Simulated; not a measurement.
**Ba$_{2}$Bi$_{3}$ (Immm): electronic heat capacity and spin susceptibility from the density of states**

Level of theory: DFT PBEsol, scalar-relativistic, plane waves, PAW.

Settings: cutoff 420 eV, Γ-centred mesh 10×10×10 on the computed 5-atom cell, Gaussian smearing of 0.10 eV; no spin polarisation.

Relaxed cell: Immm, a = 4.763 Å, b = 7.821 Å, c = 10.081 Å, α = 90.00°, β = 90.00°, γ = 90.00°, 5 atoms in the primitive cell.

The density of states at the Fermi level is 2.464 states/eV in the cell of 5 atoms (1 formula unit; both spins, tetrahedra on a 15×15×15 mesh). Averaged over bins of 0.1 eV the density runs from 2.0 to 2.7 states/eV within 0.2 eV of the Fermi level, so the figure hangs on the exact place of that level.

**Question.** What Sommerfeld coefficient and Pauli susceptibility does this give?

**Answer.** Per formula unit N(E_F) = 2.464 states/eV. γ = (π²/3) k_B² N(E_F) N_A = 2.357 mJ/(mol K²) per state/eV, so γ = 5.8 mJ/(mol K²), a mole of formula units. χ_P = μ_B² N(E_F) N_A = 3.23×10⁻⁵ emu/mol per state/eV gives 8.0×10⁻⁵ emu/mol. This is the bare band result: a measured γ of the same phase is as a rule larger by a factor 1 + λ from phonons and spin fluctuations, the spin part of χ is larger by the Stoner factor, and a measured χ also holds orbital and core terms. N(E_F) at one energy is sensitive to the mesh where the density of states has sharp peaks.

Spin-orbit coupling is left out, which matters for the bands of heavy elements.

Cost: 1 run of about 6 core-minutes, on Arm Neoverse V2 (shared hosts).